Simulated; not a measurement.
**Li2O: energy from the work of forces and stress**

```
Li O
1.0
     0.00000    2.30950    2.30950
     2.30950    0.00000    2.30950
     2.30950    2.30950    0.00000
Li O
2 1
Direct
  0.25000 0.25000 0.25000
  0.75000 0.75000 0.75000
  0.00000 0.00000 0.00000
```

All numbers below come from DFT PBE, scalar-relativistic, plane waves, PAW.

Plane waves to 420 eV, a k mesh through Γ of 8×8×8 on the computed 3-atom cell and Gaussian smearing (0.02 eV); no spin polarisation.

At the start the stress (GPa, compression positive, xx yy zz yz xz xy) is 0.37 0.37 0.37 0.00 0.00 0.00 and all forces are under 0.005 eV/Å. Each variant moves atoms by u and then strains the cell by ε, so an atom ends at (r + u)(1 + ε); shears are tensor components, each standing twice in ε. The starting volume is 24.64 Å³.

Variant 1: no strain, moves (Å) Li2 (-0.002, -0.036, -0.082). There the stress is 0.52 0.56 0.76 0.04 -0.03 -0.06 GPa and the forces (eV/Å) are Li1 (0.00, -0.08, -0.19); Li2 (-0.02, 0.17, 0.39); O3 (0.02, -0.09, -0.20).

Variant 2: strain (xx yy zz yz xz xy, %) 4.07 4.07 4.07 0.00 0.00 0.00. There the stress is -7.32 -7.32 -7.32 0.00 0.00 0.00 GPa.

Variant 3: no strain, moves (Å) Li1 (0.000, 0.000, 0.150). There the stress is 0.78 0.78 1.58 0.00 0.00 -0.15 GPa and the forces (eV/Å) are Li1 (0.00, 0.00, -0.71); Li2 (0.00, 0.00, 0.35); O3 (0.00, 0.00, 0.37).

Variant 4: strain (xx yy zz yz xz xy, %) -2.35 -2.35 -2.35 0.00 0.00 0.00. There the stress is 7.00 7.00 7.00 0.00 0.00 0.00 GPa.

Problem. Estimate each change of free energy from forces and stresses by the trapezoid rule along the path (r + tu)(1 + tε), t from 0 to 1, and compare with the computed change.

Solution. The derivative of the energy along the path is −F·u(1 + tε) for the atoms and −V σ(1 + tε)⁻¹ : ε for the cell, with F, σ and V taken at t (σ positive in compression; 1 eV/Å³ = 160.2 GPa). Averaging t = 0 and t = 1 gives, in meV per atom:
```json
{"variant": "1", "work on atoms": "6.4", "work on cell": "0.0", "sum": "6.4", "computed": "6.4"}
{"variant": "2", "work on atoms": "0.0", "work on cell": "23.7", "sum": "23.7", "computed": "25.2"}
{"variant": "3", "work on atoms": "17.9", "work on cell": "0.0", "sum": "17.9", "computed": "17.8"}
{"variant": "4", "work on atoms": "0.0", "work on cell": "12.7", "sum": "12.7", "computed": "12.4"}
```

The rule is exact for a quadratic energy surface and overshoots a term ct³ by c/2, so the difference between the last two columns measures the net anharmonic part along the path (terms of opposite sign can cancel, and the finite basis adds a little): 0 to 6 % here.

Run times: 5 timed runs behind this (PBE single point; inputs of 3 atoms) took 0.83 to 6.9 s of wall time each (median 0.94 s), on one thread (processor not recorded). The program was a development build.
